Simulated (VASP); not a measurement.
Na3Bi:

```
CELL_PARAMETERS angstrom
5.41237 0.00000 0.00000
-2.70619 4.68725 0.00000
0.00000 0.00000 9.63222
ATOMIC_POSITIONS crystal
Na 0.00000 0.00000 0.25000
Na 0.00000 0.00000 0.75000
Na 0.33333 0.66667 0.58277
Na 0.66667 0.33333 0.08277
Na 0.33333 0.66667 0.91723
Na 0.66667 0.33333 0.41723
Bi 0.33333 0.66667 0.25000
Bi 0.66667 0.33333 0.75000
```

Base run:

| Property | Result |
| --- | --- |
| Program | VASP 6.6.1 |
| Functional | LDA |
| Potentials or basis | VASP PAW LDA potentials, release 64 (Na_pv, Bi_d) |
| Cutoff | 520 eV |
| k mesh | 9 × 9 × 4 |
| Occupations | methfessel-paxton, width 0.1 eV |
| Spin | no spin polarisation |

Its results: pressure -1.1 GPa.

Question: The run is repeated on the same cell with these changes: functional from LDA to PBE; potentials or basis from VASP PAW LDA potentials, release 64 (Na_pv, Bi_d) to VASP PAW PBE potentials, release 64 (Na_pv, Bi_d). What comes out?

Answer: Pressure 0.7 GPa.

Wall time of the runs with 8 atoms in the input: PBE band structure, 5.7 min; LDA band structure, 6 min. They ran on 4 MPI ranks of Intel Xeon Platinum 8488C (Sapphire Rapids). Each time covers all that its run computed. The hosts were shared with other jobs, which can slow a run.
